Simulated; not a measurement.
Te2Rh: projected DOS by orbital

```
CELL_PARAMETERS angstrom
3.92000 0.00000 0.00000
-1.96000 3.39482 0.00000
0.00000 0.00000 5.41000
ATOMIC_POSITIONS crystal
Te 0.33333 0.66667 0.25000
Te 0.66667 0.33333 0.75000
Rh 0.00000 0.00000 0.00000
```

Atoms are numbered in the order listed.

The cell is COD entry 9009118, as deposited and not checked against the literature; nothing was relaxed. Its inner coordinates are ideal values, not refined ones.

Spin polarisation is left out, and whether a magnetic state lies lower isn't shown here.

Spin–orbit coupling is left out, though it moves levels of the heavy atoms by tenths of an eV or more.

Computed with an electronic-structure code, DFT, PBE, all-electron LAPW, scalar-relativistic.

Numerical set-up: a Γ-centred 10×10×6 k mesh, Fermi–Dirac smearing of 0.03 eV, basis error target 1 meV/atom, no spin polarisation.

States per eV for one atom of each kind, in 0.4 eV bins named by their centres, from the Fermi level, projected on a minimal set of Löwdin-orthogonalised atomic shells; orbitals are real harmonics on the Cartesian axes, equal curves share a column, and empty bins are left out, as is all above 6.6 eV, near the top of the computed bands.

Rh3 4d:

```
# E all dz2 dxz=dyz dx2-y2=dxy
-12.3 0.01 0.00 0.00 0.00
-11.9 0.02 0.00 0.00 0.00
-11.5 0.08 0.00 0.02 0.02
-11.1 0.23 0.00 0.06 0.05
-10.7 0.17 0.00 0.05 0.04
-10.3 0.01 0.00 0.00 0.00
-5.9 0.05 0.00 0.01 0.01
-5.5 0.35 0.05 0.06 0.09
-5.1 0.76 0.12 0.12 0.20
-4.7 0.47 0.04 0.13 0.08
-4.3 1.53 0.09 0.34 0.38
-3.9 2.06 0.19 0.55 0.38
-3.5 0.81 0.22 0.14 0.16
-3.1 1.55 0.43 0.29 0.27
-2.7 2.08 0.30 0.60 0.29
-2.3 1.43 0.11 0.42 0.24
-1.9 2.70 1.07 0.27 0.54
-1.5 3.05 1.02 0.32 0.70
-1.1 1.64 0.59 0.16 0.36
-0.7 1.19 0.34 0.17 0.26
-0.3 0.70 0.09 0.12 0.18
0.1 0.32 0.04 0.06 0.08
0.5 0.15 0.04 0.03 0.03
0.9 0.16 0.04 0.04 0.02
1.3 0.57 0.04 0.19 0.08
1.7 0.67 0.03 0.23 0.09
2.1 0.60 0.02 0.19 0.10
2.5 0.69 0.03 0.20 0.13
2.9 0.44 0.02 0.13 0.09
3.3 0.01 0.00 0.00 0.00
4.9 0.02 0.00 0.00 0.01
5.3 0.05 0.00 0.00 0.02
5.7 0.03 0.00 0.00 0.01
6.1 0.02 0.00 0.00 0.01
```

Te1 5p:

```
# E all pz px=py
-12.7 0.01 0.01 0.00
-12.3 0.03 0.01 0.01
-11.9 0.03 0.01 0.01
-11.5 0.06 0.02 0.02
-11.1 0.06 0.03 0.01
-10.7 0.03 0.02 0.00
-5.9 0.10 0.03 0.03
-5.5 0.60 0.22 0.19
-5.1 1.15 0.46 0.35
-4.7 0.56 0.17 0.19
-4.3 0.86 0.17 0.34
-3.9 0.97 0.17 0.40
-3.5 0.52 0.21 0.15
-3.1 0.78 0.36 0.21
-2.7 0.65 0.14 0.25
-2.3 0.43 0.08 0.17
-1.9 0.52 0.14 0.19
-1.5 0.56 0.24 0.16
-1.1 0.59 0.26 0.16
-0.7 0.80 0.33 0.23
-0.3 0.64 0.22 0.21
0.1 0.53 0.13 0.20
0.5 0.24 0.10 0.07
0.9 0.20 0.09 0.05
1.3 0.42 0.18 0.12
1.7 0.58 0.19 0.19
2.1 0.66 0.19 0.23
2.5 0.87 0.31 0.28
2.9 0.57 0.23 0.17
3.3 0.01 0.00 0.00
4.9 0.05 0.01 0.02
5.3 0.12 0.03 0.04
5.7 0.08 0.01 0.03
6.1 0.06 0.01 0.02
```

Te1 5s:

```
# E all
-13.1 0.06
-12.7 0.18
-12.3 0.28
-11.9 0.39
-11.5 0.86
-11.1 1.40
-10.7 0.87
-10.3 0.12
-5.5 0.02
-5.1 0.03
-4.7 0.02
-4.3 0.04
-3.9 0.05
-3.5 0.04
-3.1 0.05
-2.7 0.04
-2.3 0.01
-1.9 0.02
-1.5 0.04
-1.1 0.02
-0.7 0.04
-0.3 0.02
0.1 0.01
0.5 0.01
0.9 0.01
1.3 0.04
1.7 0.04
2.1 0.02
2.5 0.02
2.9 0.01
4.9 0.01
5.3 0.01
5.7 0.01
6.1 0.01
```

Rh3 5s:

```
# E all
-13.1 0.06
-12.7 0.15
-12.3 0.17
-11.9 0.14
-11.5 0.10
-11.1 0.05
-10.7 0.02
-5.9 0.03
-5.5 0.11
-5.1 0.13
-4.7 0.04
-4.3 0.06
-3.9 0.09
-3.5 0.04
-3.1 0.08
-2.7 0.03
-2.3 0.01
-1.9 0.06
-1.5 0.11
-1.1 0.03
-0.7 0.03
-0.3 0.02
0.1 0.01
1.3 0.02
1.7 0.02
2.1 0.02
2.5 0.02
2.9 0.01
4.5 0.01
4.9 0.17
5.3 0.36
5.7 0.25
6.1 0.20
```

The run behind this (3 atoms in its input) took 68 s of wall time on one thread (processor not recorded). The program was a development build.
